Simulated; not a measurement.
Al2O3: moving O off its site

Al2O3, Pnnm, a = 4.593 Å, b = 9.573 Å, c = 2.975 Å. This isn't the usual stable structure of the compound. The program: LDA, PAW, 420 eV, Γ-centred 6×4×8 mesh on 10 atoms, Gaussian smearing 0.05 eV; no spin polarisation.

```
Al O
1.0
     4.59259    0.00000    0.00000
     0.00000    9.57312    0.00000
     0.00000    0.00000    2.97459
Al O
4 6
Direct
  0.41388 0.33100 0.50000
  0.58612 0.66900 0.50000
  0.91388 0.16900 0.00000
  0.08612 0.83100 0.00000
  0.73156 0.22269 0.50000
  0.00000 0.00000 0.00000
  0.76844 0.72269 0.00000
  0.23156 0.27731 0.00000
  0.26844 0.77731 0.50000
  0.50000 0.50000 0.50000
```

Atom 6 (O) moves by x along the unit vector (1.000, 0.000, 0.000), with its periodic images; all else is held. y is the free energy of the cell over the start, F the force along the path summed over the moved atoms. Symmetry makes y even in x.

| x (Å) | y (meV) | F (eV/Å) |
| --- | --- | --- |
| -0.200 | ? | ? |
| -0.120 | 41.4 | 0.69 |
| -0.040 | 4.6 | 0.23 |
| 0.000 | 0.0 | 0.00 |
| 0.060 | 10.4 | -0.35 |
| 0.080 | 18.4 | -0.46 |
| 0.100 | 28.8 | -0.57 |
| 0.140 | 56.2 | -0.80 |
| 0.160 | 73.3 | -0.91 |
| 0.180 | 92.5 | -1.02 |

Question: Fit y = c2 x² + c4 x⁴ to the energies of the other rows, give the force constant, and predict energy and force of the missing row.

Answer: Least squares on the rows shown. y = 2889 x² − 1030 x⁴. The force constant is 2 c2 = 5.78 eV/Å² (for all images moving together, not for a lone atom). The force −dy/dx at the missing row is 1.12 eV/Å (computed 1.13). At x = -0.200 the fit asked for gives 113.9 meV. The run gave 113.9 meV, the same to the digits shown.

Time and hardware: 10 of the runs behind this (LDA single point; inputs of 10 atoms) needed 2 to 4.8 s of wall time each (median 3.8 s), on 2 threads of AMD EPYC 9R45 (Zen 5). Launch command: `dft run input.yaml --threads 2 --pin off --max-ram 5120MiB --backend cpu --events-out ev --progress --plain --runs-dir out`. The hosts were shared, and the program was a development build.
